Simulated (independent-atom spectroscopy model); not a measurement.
## Microprobe k-ratios of Rb₄CdBr₆

Material: Rb₄CdBr₆, density 3.823 g/cm³ (from a DFT-relaxed cell). k-ratios are calculated against notional pure-element standards by Monte Carlo with 8000 tracks; absorption is included, secondary fluorescence is not, and H to Be give no line.

Input settings:

```yaml
task: "epma"
elements: ["Rb", "Cd", "Br"]
counts: [4, 1, 6]
density: 3.823   # g/cm^3
beam_energy: 25.0   # keV
take_off_angle: 40   # deg
```

Beam 25 keV at normal incidence, take-off angle 40°.

```tsv
line	mass share (%)	k-ratio	k / mass fraction	escaping fraction	mean depth (nm)
Rb Lα	36.6	0.163	0.45	0.27	1100
Cd Lα	12.0	0.0856	0.71	0.56	1100
Br Lα	51.3	0.441	0.86	0.47	1100
```

Run: 1.0 s of CPU time on 1 thread of Intel(R) Xeon(R) Processor @ 2.60GHz (shared host), peak memory 0.87 GiB. The time includes the standards where they had not yet been cached.
